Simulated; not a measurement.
# SiTe2 (P-3m1): further runs

One crystal, SiTe2, is run at these levels: HSE06 form with a typed share of exact exchange; tasks: single point.

Everything below comes from runs of the program. Logs are shortened: lines on timing, memory, paths and dates and some standing lists are left out, and cuts for length are marked.

## Step 1: Starting point

It takes space group P-3m1 (No. 164, trigonal). Conventional cell: a = 3.800 Å, b = 3.800 Å, c = 7.079 Å, α = 90.00°, β = 90.00°, γ = 120.00°. Te (site symmetry 3m) has 3 Si at 2.72 Å as nearest neighbours. Around Si (site symmetry -3m) lie 6 Te at 2.72 Å.

The cell comes from a database or a generator and needn't be the stable form of this composition.

## Step 2: Single point, HSE06 form with a typed share of exact exchange

input.yaml

```yaml
crystal:
  lattice:
    - [3.8004703723, 0.0, 0.0]
    - [-1.9002351861, 3.2913038887, 0.0]
    - [0.0, 0.0, 7.0790864]
  atoms:
    - { symbol: Te, position: [0.6666666667, 0.3333333333, 0.2265916] }
    - { symbol: Te, position: [0.3333333333, 0.6666666667, 0.7734084] }
    - { symbol: Si, position: [0.0, 0.0, 0.0] }
hamiltonian:
  xc: { exchange: pbe, correlation: pbe, exx: { coeff: 0.05, omega: 0.2 } }
  pseudopotentials: { kind: paw }
kpoints:
  mp_grid: { grid: [4, 4, 2] }
scf:
  occupations: { method: fermi_dirac, width: 0.05 }
output:
  forces: true
  stress: true
  eigenvalues: true
```

Potentials or basis: built-in PAW.

Started as:

```bash
dft run input.yaml --threads 2 --pin off --max-ram 5632MiB --backend cpu --events-out ev --progress --plain --runs-dir out
```

Output:

```text
Warning: output.stress: scf.convergence.dr2_threshold = 1e-7 eV (the SCF's general default) is looser than the 3e-10 eV advised for a printed stress (1e-10 eV for each atom of the cell: 3). What an SCF threshold leaves in a stress goes as its square root, and in the free energy as the threshold itself, and one threshold admits the most on a small cell: of the crystals measured, under no hybrid functional and no lock of the moments, on runs that ended without the residual-converged pass, on stresses that held no estimate of that error, the worst erred by over 100 MPa in a component at 1e-7 eV an atom and by under 5 at 1e-10. Set scf.convergence.dr2_threshold to 3e-10 eV or tighter. The threshold is an SCF's pass mark: one that does not reach it within its budget of iterations ends unconverged, or closes short of it on a stop that the run arms, and scf.convergence.dr2_threshold's page says what that costs each kind of run
Warning: output.stress: scf.exx.energy_threshold = 1e-6 eV is looser than the 3e-8 eV advised for a stress under a hybrid functional (1e-8 eV for each atom of the cell: 3). Every SCF of the exchange loop can meet its threshold on dr2 while the loop round them stops early: no threshold on dr2 bounds what that leaves in the stress. Set scf.exx.energy_threshold to 3e-8 eV or tighter. The threshold is the loop's pass mark: a loop that does not reach it within its budget of cycles ends unconverged, and scf.exx.energy_threshold's page has the law
Warning: RAYON_NUM_THREADS=2 ignored (pool sized by the plan → 2); use --threads N
Engine: dft, x86_64-unknown-linux-gnu
Pseudopotentials: kind: paw
Pseudopotential: Te, paw, valence charge 16, recommended cutoff 420 eV (normal), Te.paw
Pseudopotential: Si, paw, valence charge 4, recommended cutoff 420 eV (normal), Si.paw
Functional definition: unnamed
  parameter a_1 = 0.05
  parameter omega_1 = 0.2/angstrom
  exchange = pbe_x + (-a_1)*pbe_x_sr(omega_1) + a_1*exact_x_sr(omega_1)
  correlation = pbe_c
Crystal: 3 atoms, lattice volume = 88.549 Å³
Basis set: ecut = 420 eV, 1739 PW (Γ), exchange–correlation on 54×54×96 points (8 copies of the dense FFT grid, shifted against one another)
Bands: 22, of which v1, the nominal top of the filled ones, is band 18 counted from 1 (17 counted from 0)
Symmetry: 12 space group operations
Space group: P-3m1 (ITA 164), of the structure as read, at distance tolerance 4.5e-5 Å
k-points: 8 of 32
Non-local potential: Te, projectors of the file, l = 0: 2, l = 1: 2, l = 2: 2, l = 3: 2
Non-local potential: Si, projectors of the file, l = 0: 2, l = 1: 2, l = 2: 2
PAW form: soft (Blöchl's): semilocal exchange-correlation on the pseudo side does not see the compensation charge
PAW frozen core: Te, regenerated for the run's functional, and the local potential with it (the file was generated under x = pbe(κ = 0.804, μ = 0.2195149727645171), c = pbe(β = 0.06672455060314922))
PAW frozen core: Si, regenerated for the run's functional, and the local potential with it (the file was generated under x = pbe(κ = 0.804, μ = 0.2195149727645171), c = pbe(β = 0.06672455060314922))
PAW one-centre angular grid: Te, 590 points (default); XC on 64 Gauss nodes
PAW one-centre angular grid: Si, 110 points (default); XC on 64 Gauss nodes
Initial density: superposition of atomic densities (neutral atoms: chi_scale 0, normalization atom), corrected by the library's trained network
Initial wavefunctions: pseudopotential atomic-orbital guess
Functional: x = pbe(κ = 0.804, μ = 0.2195149727645171), c = pbe(β = 0.06672455060314922), warm-up for x = pbe(κ = 0.804, μ = 0.2195149727645171) + 0.05 (exact − pbe) at short range (hse, ω = 0.2 Å⁻¹), c = pbe(β = 0.06672455060314922)
SCF iter   1: F=—  HF=-14595.442709 eV  |F-HF|=—  |Δ(HF+E_count)|=         —  Δρ=2.07e-3  dr2=9.04e-3  ethr=1.77e-3  ⟨swp⟩=7.0  Hψ=703  notcnv=0
[... 34 lines left out ...]
SCF iter   3: F=—  HF=-14597.274619 eV  |F-HF|=—  |Δ(HF+E_count)|=   5.61e-9  Δρ=1.36e-6  dr2=2.63e-9  ethr=1.56e-11  ⟨swp⟩=4.0  Hψ=485  notcnv=0
SCF iter   4: F=-14597.274619 eV  HF=-14597.274619 eV  |F-HF|=1.38e-10  |Δ(HF+E_count)|=  8.29e-10  Δρ=5.13e-7  dr2=3.96e-10  ethr=6.38e-12  ⟨swp⟩=2.5  Hψ=333  notcnv=0
SCF 3 converged in 4 iterations: F = -14597.274619 eV  dr2 = 3.96e-10
  Residual-converged pass: ⟨swp⟩=4.0  Hψ=529  notcnv=0  max |occ|·‖R‖ = 2.3e-7 eV (tolerance 2.7e-7 eV)  dr2=3.14e-10  dr2_onsite=5.03e-11  max |Δocc| = 8.3e-12
hybrid outer 2: dexx = +8.093e-10 eV, tail = 8.87e-10 eV, Δε = 1.23e-4 eV (about 1.49e-5 eV left of the loop's levels), ΔF = 1.28e-4 eV/Å (tail 2.20e-4)
hybrid SCF converged: 2 outer / 11 inner (+9 warm-up), last move |dexx| = 8.09e-10 eV, tail = 8.87e-10 eV
Stability not checked: this state was not tested for a lower state beside it, because the functional holds exact exchange (a hybrid, or Hartree-Fock), whose exchange loop this test does not read (fock_operator; see scf.lower_state_search)
Free energy (F): -14597.274619 eV
Frozen-core exchange: fock
Harris-Foulkes:  -14597.274619 eV  (|F-HF|=1.38e-10)
Internal energy: -14597.244891 eV  (E = F + TS)
E sigma→0 (E₀):  -14597.259755 eV
Entropy (-TS):   -0.029728 eV (-9.909 meV/atom)
Fermi energy:    7.701309 eV
--- Per-component energies (eV) ---
  E_band       = -549.747090
  E_kinetic    = 401.991140
  E_local      = -2893.948879  (includes V_loc(G=0)·N_el)
  E_nonlocal   = -596.438351
  E_hartree    = 1785.291612
  E_xc         = -292.022793
  E_vxc        = -245.200986  (∫ρ·V_xc dr)
  E_exx        = -19.224018  (= α·E_x^exact, valence–valence)
  E_paw        = -9831.705441  (= ΣΔE_a)
  E_vpaw       = -748.285441  (= ΣTr[D̂ρ^β])
  E_aug_tail   = -0.000401  (compensation charges beyond the density's cutoff)
  E_ewald      = -3151.102793
  E_core_change = -0.084968  (= ΣΔE_core)
  E_smearing   = -0.029728  (= −TS)
  E_closure    = -0.000000  (closes the sum)
  Σ components = -14597.274619   (vs F -14597.274619, Δ=-1.82e-12)
--- Forces (eV/Å), atoms counted from 1 ---
  atom   1  Te     0.00000000     0.00000000    -0.00339828
  atom   2  Te    -0.00000000    -0.00000000     0.00339828
  atom   3  Si     0.00000000    -0.00000000     0.00000000
  max |Σ_I F_I| component: 2.89e-19 eV/Å
--- Stress (GPa, compression-positive) ---
        0.864663       0.000000      -0.000000
        0.000000       0.864663      -0.000000
       -0.000000      -0.000000       0.504956
  P = ⅓ Tr σ = 0.7448 GPa (7.448 kbar)
--- Band table (eV; the first three rows and the last of 8) ---
  k-point 0: bands = ["-29.4287", "-29.4287", "-29.4283", "-29.4283", "-29.3684", "-29.3684", "-29.3658", "-29.3658", "-29.3506", "-29.3490", "-5.9773", "-3.9761", "1.2033", "6.7055", "7.0668", "7.0668", "7.6401", "7.6401", "8.7979", "10.9917", "11.1687", "11.1687"]
  k-point 1: bands = ["-29.4287", "-29.4287", "-29.4283", "-29.4283", "-29.3682", "-29.3682", "-29.3660", "-29.3660", "-29.3503", "-29.3493", "-5.9125", "-4.1580", "1.8972", "5.1276", "7.0472", "7.0472", "7.6939", "7.6939", "9.5729", "10.8219", "11.0350", "11.0350"]
  k-point 2: bands = ["-29.4288", "-29.4282", "-29.4245", "-29.4242", "-29.3700", "-29.3692", "-29.3675", "-29.3658", "-29.3482", "-29.3469", "-5.2239", "-3.4733", "1.2350", "3.5304", "5.0072", "5.5589", "6.8994", "7.7237", "8.6929", "11.2876", "11.8973", "12.1982"]
  k-point 7: bands = ["-29.4266", "-29.4262", "-29.4222", "-29.4222", "-29.3712", "-29.3700", "-29.3687", "-29.3669", "-29.3454", "-29.3451", "-3.8605", "-3.0345", "0.0211", "2.6562", "3.6124", "4.2937", "6.0369", "6.8289", "9.1294", "10.6571", "12.2644", "12.3947"]
```

Run time: 22 s. Hardware: 2 threads of Intel Xeon at 2.70GHz, shared host; peak memory 0.86 GiB.

Results:

* Free energy: -14597.2746 eV
* Pressure: 0.7 GPa
* Largest force: 0.003 eV/Å
* Band gap on the k mesh: none (metal or under the smearing width)

Forces in eV/Å, atoms in the order of the input:
```
Te   0.000  0.000 -0.003
Te   0.000  0.000  0.003
Si   0.000  0.000  0.000
```

Levels at points of the mesh, in eV from the Fermi level:
```tsv
k point	band 14	band 15	band 16	band 17	band 18	band 19	band 20	band 21	band 22
(0.00, 0.00, 0.00)	-1.00	-0.63	-0.63	-0.06	-0.06	1.10	3.29	3.47	3.47
(0.00, 0.00, -0.50)	-2.57	-0.65	-0.65	-0.01	-0.01	1.87	3.12	3.33	3.33
(0.00, -0.50, 0.00)	-5.37	-3.27	-2.88	-1.74	-0.46	-0.10	3.00	4.11	4.42
(0.00, -0.50, -0.50)	-5.56	-2.83	-2.69	-1.23	-0.63	-0.61	2.84	3.74	4.15
```

Caveat: the k mesh is coarse (spacing up to 0.48 Å⁻¹), so the values aren't converged, least of all with exact exchange; the PAW data sets come from PBE, with cores solved anew for the run's functional, which leaves a small shift of forces and pressure; the thresholds are loose for stress. Spin-orbit coupling is left out, which matters for the levels of Te.

## Step 3: Single point, HSE06 form with a typed share of exact exchange

Edit input.yaml of step 2 so:

```diff
@@ -10,3 +10,3 @@
 hamiltonian:
-  xc: { exchange: pbe, correlation: pbe, exx: { coeff: 0.05, omega: 0.2 } }
+  xc: { exchange: pbe, correlation: pbe, exx: { coeff: 0.1, omega: 0.2 } }
   pseudopotentials: { kind: paw }
```

Potentials or basis: built-in PAW.

Started as:

```bash
dft run input.yaml --threads 2 --pin off --max-ram 5632MiB --backend cpu --events-out ev --progress --plain --runs-dir out
```

Output:

```text
Warning: output.stress: scf.convergence.dr2_threshold = 1e-7 eV (the SCF's general default) is looser than the 3e-10 eV advised for a printed stress (1e-10 eV for each atom of the cell: 3). What an SCF threshold leaves in a stress goes as its square root, and in the free energy as the threshold itself, and one threshold admits the most on a small cell: of the crystals measured, under no hybrid functional and no lock of the moments, on runs that ended without the residual-converged pass, on stresses that held no estimate of that error, the worst erred by over 100 MPa in a component at 1e-7 eV an atom and by under 5 at 1e-10. Set scf.convergence.dr2_threshold to 3e-10 eV or tighter. The threshold is an SCF's pass mark: one that does not reach it within its budget of iterations ends unconverged, or closes short of it on a stop that the run arms, and scf.convergence.dr2_threshold's page says what that costs each kind of run
Warning: output.stress: scf.exx.energy_threshold = 1e-6 eV is looser than the 3e-8 eV advised for a stress under a hybrid functional (1e-8 eV for each atom of the cell: 3). Every SCF of the exchange loop can meet its threshold on dr2 while the loop round them stops early: no threshold on dr2 bounds what that leaves in the stress. Set scf.exx.energy_threshold to 3e-8 eV or tighter. The threshold is the loop's pass mark: a loop that does not reach it within its budget of cycles ends unconverged, and scf.exx.energy_threshold's page has the law
[... 107 lines left out ...]
  k-point 1: bands = ["-29.9918", "-29.9918", "-29.9914", "-29.9914", "-29.9320", "-29.9320", "-29.9298", "-29.9298", "-29.9138", "-29.9128", "-6.2654", "-4.4615", "1.7134", "4.9945", "6.9585", "6.9585", "7.6374", "7.6374", "9.6260", "10.8999", "11.1053", "11.1053"]
  k-point 2: bands = ["-29.9919", "-29.9913", "-29.9875", "-29.9872", "-29.9339", "-29.9331", "-29.9314", "-29.9297", "-29.9116", "-29.9103", "-5.5606", "-3.7583", "1.0359", "3.3700", "4.8915", "5.4411", "6.8011", "7.6648", "8.7142", "11.3620", "11.9845", "12.2795"]
  k-point 7: bands = ["-29.9897", "-29.9892", "-29.9852", "-29.9852", "-29.9351", "-29.9339", "-29.9326", "-29.9308", "-29.9089", "-29.9085", "-4.1614", "-3.3069", "-0.2125", "2.4764", "3.4586", "4.1533", "5.9362", "6.7354", "9.1553", "10.7106", "12.3501", "12.4745"]
```

Wall time 25 s (2 threads of Intel Xeon at 2.70GHz, shared host); peak memory 0.86 GiB.

What came out:

| Item | Value |
| --- | --- |
| Free energy | -14599.1121 eV |
| Pressure | 0.4 GPa |
| Largest force | 0.062 eV/Å |
| Band gap on the k mesh | none (metal or under the smearing width) |

Forces in eV/Å, atoms in the order of the input:
```
Te   0.000  0.000 -0.062
Te   0.000  0.000  0.062
Si   0.000  0.000  0.000
```

Stress tensor (GPa, compression positive):
```
0.52 0.00 0.00
0.00 0.52 0.00
0.00 0.00 0.09
```

Levels at points of the mesh, in eV from the Fermi level:
| k point | band 16 | band 17 | band 18 | band 19 | band 20 | band 21 |
| --- | --- | --- | --- | --- | --- | --- |
| (0.00, 0.00, 0.00) | -0.67 | -0.06 | -0.06 | 1.20 | 3.42 | 3.60 |
| (0.00, 0.00, -0.50) | -0.69 | -0.01 | -0.01 | 1.98 | 3.25 | 3.46 |
| (0.00, -0.50, 0.00) | -2.96 | -1.77 | -0.48 | -0.07 | 3.12 | 4.22 |
| (0.00, -0.50, -0.50) | -2.77 | -1.28 | -0.65 | -0.57 | 2.94 | 3.85 |

Caveat: the k mesh is coarse (spacing up to 0.48 Å⁻¹), so the values aren't converged, least of all with exact exchange; the PAW data sets come from PBE, with cores solved anew for the run's functional, which leaves a small shift of forces and pressure; the thresholds are loose for stress.
